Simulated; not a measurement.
# K2S under changes of volume

One of the cells (33.959 Å³/atom); the others are scaled copies at fixed shape and fractional positions:

```xyz
3
Lattice="0.0000 3.7069 3.7069 3.7069 0.0000 3.7069 3.7069 3.7069 0.0000" Properties=species:S:1:pos:R:3 pbc="T T T"
K     1.8535    1.8535    1.8535
K     5.5604    5.5604    5.5604
S     0.0000    0.0000    0.0000
```

The cell is a database's computed one.

```yaml
Program: an electronic-structure code
Functional: PBE
Potentials_or_basis: built-in PAW
Cutoff: "420 eV (not typed: the program's choice for these potentials)"
k_mesh: 6 × 6 × 6
Occupations: fermi-dirac, width 0.05 eV
Spin: no spin polarisation
```

| volume (Å³/atom) | energy over the lowest point (meV/atom) | pressure (GPa) | gap on the mesh (eV) |
| --- | --- | --- | --- |
| 31.921 | 14.04 | 1.8 | 2.53 |
| 32.601 | 7.61 | 1.3 | 2.48 |
| 33.280 | 3.25 | 0.8 | 2.42 |
| 33.959 | 0.78 | 0.4 | 2.37 |
| 34.638 | 0.00 | 0.0 | 2.32 |
| 35.317 | 0.74 | -0.3 | 2.27 |
| 35.997 | ? | ? | ? |

**Question.** What does the run at 35.997 Å³/atom give?

**Answer.** Energy over the lowest point 2.84 meV/atom; pressure -0.6 GPa; gap on the mesh 2.23 eV.

Worked out: A Birch-Murnaghan fit of order 3 (a polynomial in V^(-2/3)) to the other rows has its minimum at 34.63 Å³/atom with B0 = V·E''(V) = 18.4 GPa and B' = 4.2. It gives 2.87 meV/atom at 35.997 Å³/atom, against the run's 2.84, and -dE/dV = -0.7 GPa, against -0.6. A straight line through the other rows of the gap, of slope -2.59 eV per unit of ln V, extrapolates to 2.22 eV, against the run's 2.23.

Energies are extrapolated to zero smearing.

A mesh can miss the band edges.

Run times: 7 timed runs behind this (PBE single point; inputs of 3 atoms) took 0.83 to 1.1 s of wall time each (median 0.84 s), on 2 threads of Arm Neoverse V1. Launch command: `dft run input.yaml --threads 2 --pin off --max-ram 5120MiB --backend cpu --events-out ev --progress --plain --runs-dir out`. The hosts were shared, and the program was a development build.
